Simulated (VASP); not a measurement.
# Te4Mo3 (P1) in VASP: notebook, part 2 of 2

VASP 6.6.1.

## (4) Single point, PBE

INCAR

```
PREC = Accurate
ENCUT = 520
EDIFF = 1E-6
ISMEAR = -1
SIGMA = 0.05
LREAL = F
LASPH = T
NELM = 100
ALGO = Fast
ISIF = 2
LWAVE = F
LCHARG = F
GGA = PE
NBANDS = 79
```

KPOINTS

```
Automatic mesh
0
Gamma
  2 2 2
```

POSCAR

```
Te4Mo3
1.0
    5.1193683600      2.9556670400      3.9141682600
   -5.1193683600      2.9556670400      3.9141682600
    0.0000000000     -5.9113390700      3.9141644800
Mo Te
6 8
Direct
    0.9531187656      0.2584693968      0.0695292882
    0.0748439497      0.9501872899      0.2628597398
    0.2571541127      0.0861181687      0.9558748874
    0.0325989542      0.7418899731      0.9224418242
    0.9211194000      0.0352851171      0.7404683197
    0.7410960587      0.9244278555      0.0361390431
    0.3010828760      0.2728051687      0.2913157167
    0.7143655723      0.7238993657      0.7020223714
    0.8711565460      0.6104310216      0.2599520214
    0.2631355368      0.8628950743      0.6323021771
    0.6224585597      0.2474277229      0.8562513762
    0.0987047652      0.3993197809      0.7448064954
    0.7670007426      0.1240763096      0.3851569071
    0.3771860161      0.7618690203      0.1377328247
```

Potentials or basis: VASP PAW PBE potentials, release 64 (Mo_sv, Te).

The run is started by

```console
$ cat potpaw_PBE.64/Mo_sv/POTCAR potpaw_PBE.64/Te/POTCAR > POTCAR
$ mpirun -np 1 vasp_std > vasp.out
```

OUTCAR:

```text
PREC = Accurate
   ENCUT = 520
   EDIFF = 1E-6
   ISMEAR = -1
   LREAL = F
   LASPH = T
   NELM = 100
   ISIF = 2
   GGA = PE

 ion  position               nearest neighbor table
   1  0.953  0.258  0.070-   3 2.66  11 2.73   6 2.75   5 2.76  12 2.77   2 2.78  13 2.83   7 2.86
                             9 2.88
   2  0.075  0.950  0.263-  13 2.71   7 2.73  14 2.73   9 2.75   3 2.77   4 2.77   1 2.78   6 2.80
                            10 2.99
   3  0.257  0.086  0.956-   1 2.66   7 2.67  10 2.73   2 2.77   5 2.78  14 2.83   4 2.85  11 2.91
[... 878 lines left out ...]
  energy-cutoff  :      520.00
  volume of cell :      355.36
      direct lattice vectors                 reciprocal lattice vectors
     5.119368360  2.955667040  3.914168260     0.097668299  0.056388782  0.085160758
    -5.119368360  2.955667040  3.914168260    -0.097668299  0.056388782  0.085160758
     0.000000000 -5.911339070  3.914164480     0.000000000 -0.112777674  0.085160686

 POSITION                                       TOTAL-FORCE (eV/Angst)
 -----------------------------------------------------------------------------------
      3.55617      3.17004      5.01451         0.196845     -0.603004      0.588138
     -4.48120      1.47580      5.04102        -0.132611      0.320161      0.243625
      0.87560     -4.63590      5.08508         0.238680      0.025743     -0.773628
     -3.63112     -3.16373      6.64207         0.826432     -0.046699      1.070145
      4.53491     -1.55035      6.64184        -0.394362      1.280168      1.134267
     -0.93854      4.70910      6.66060        -0.200526     -0.877098      0.379185
      0.14476     -0.02584      3.38655        -0.509418     -0.085816      0.202381
     -0.04881      0.10114      8.37744         0.119897     -0.656321     -1.476974
      1.33475      2.84242      6.81668        -0.064359      0.818767     -0.101556
     -3.07039     -0.40958      6.88241        -0.770259      0.126653     -0.218417
      1.91992     -2.49050      6.75639        -0.295226     -0.553212     -0.063507
     -1.53896     -2.93081      4.86465         1.131533     -0.340678     -0.188375
      3.29137      0.35693      4.99539        -0.368234      0.189563     -0.505700
     -1.96933      2.55248      4.99756         0.221609      0.401771     -0.289584
 -----------------------------------------------------------------------------------
    total drift:                               -0.000145     -0.000128      0.000130

  FREE ENERGIE OF THE ION-ELECTRON SYSTEM (eV)
  ---------------------------------------------------
  free  energy   TOTEN  =       -93.5867699500 eV

  energy  without entropy=      -93.5187810050  energy(sigma->0) =      -93.55277548
```

OSZICAR:

```text
N       E                     dE             d eps       ncg     rms          rms(c)
DAV:   1     0.121396960609E+04    0.12140E+04   -0.71076E+04  1496   0.152E+03
DAV:   2    -0.162809382675E+02   -0.12303E+04   -0.11974E+04  1503   0.385E+02
DAV:   3    -0.949080872985E+02   -0.78627E+02   -0.76194E+02  1560   0.804E+01
DAV:   4    -0.980818734571E+02   -0.31738E+01   -0.31409E+01  1608   0.143E+01
DAV:   5    -0.981929966492E+02   -0.11112E+00   -0.11096E+00  1760   0.268E+00    0.365E+01
RMM:   6    -0.940698622852E+02    0.41231E+01   -0.10802E+01  1264   0.106E+01    0.152E+01
RMM:   7    -0.937210853664E+02    0.34878E+00   -0.59854E+00  1328   0.694E+00    0.422E+00
RMM:   8    -0.936249107286E+02    0.96175E-01   -0.98696E-01  1499   0.298E+00    0.259E+00
RMM:   9    -0.935912137425E+02    0.33697E-01   -0.25543E-01  1450   0.172E+00    0.906E-01
RMM:  10    -0.935861124010E+02    0.51013E-02   -0.64730E-02  1655   0.728E-01    0.437E-01
RMM:  11    -0.935861471654E+02   -0.34764E-04   -0.18085E-02  1766   0.358E-01    0.271E-01
RMM:  12    -0.935868433151E+02   -0.69615E-03   -0.60055E-03  1780   0.209E-01    0.155E-01
RMM:  13    -0.935867118923E+02    0.13142E-03   -0.16959E-03  1664   0.120E-01    0.549E-02
RMM:  14    -0.935867692013E+02   -0.57309E-04   -0.64342E-04  1764   0.652E-02    0.504E-02
RMM:  15    -0.935867666999E+02    0.25014E-05   -0.19080E-04  1815   0.347E-02    0.324E-02
RMM:  16    -0.935867672596E+02   -0.55974E-06   -0.51582E-05  1635   0.170E-02    0.903E-03
RMM:  17    -0.935867690145E+02   -0.17549E-05   -0.17143E-05  1512   0.850E-03    0.520E-03
RMM:  18    -0.935867699500E+02   -0.93549E-06   -0.40963E-06  1104   0.480E-03
   1 F= -.93586770E+02 E0= -.93552775E+02  d E =-.679889E-01
```

stdout:

```text
POSCAR found type information on POSCAR MoTe
 POSCAR found :  2 types and      14 ions
 scaLAPACK will be used
 LDA part: xc-table for (Slater+PW92), standard interpolation
 POSCAR, INCAR and KPOINTS ok, starting setup
 FFT: planning ... GRIDC
 FFT: planning ... GRID_SOFT
 FFT: planning ... GRID
 WAVECAR not read
 entering main loop
```

Run time: 7.1 min. Hardware: 1 thread of Intel Xeon Platinum 8488C (Sapphire Rapids), shared host; peak memory 0.47 GiB.

What came out:

| Property | Result |
| --- | --- |
| Free energy | -93.5868 eV |
| Pressure | 1.5 GPa |
| Largest force | 1.755 eV/Å |
| Band gap on the k mesh | none (metal or under the smearing width) |

Forces in eV/Å, atoms in the order of the input:
```
Mo   0.197 -0.603  0.588
Mo  -0.133  0.320  0.244
Mo   0.239  0.026 -0.774
Mo   0.826 -0.047  1.070
Mo  -0.394  1.280  1.134
Mo  -0.201 -0.877  0.379
Te  -0.509 -0.086  0.202
Te   0.120 -0.656 -1.477
Te  -0.064  0.819 -0.102
Te  -0.770  0.127 -0.218
Te  -0.295 -0.553 -0.064
Te   1.132 -0.341 -0.188
Te  -0.368  0.190 -0.506
Te   0.222  0.402 -0.290
```

Caveat: the k mesh is coarse (spacing up to 0.44 Å⁻¹), so the values aren't converged; forces of over 1 eV/Å show positions far from the minimum, so gaps and moduli don't describe the material at rest. Spin-orbit coupling is left out, which matters for the levels of Te.
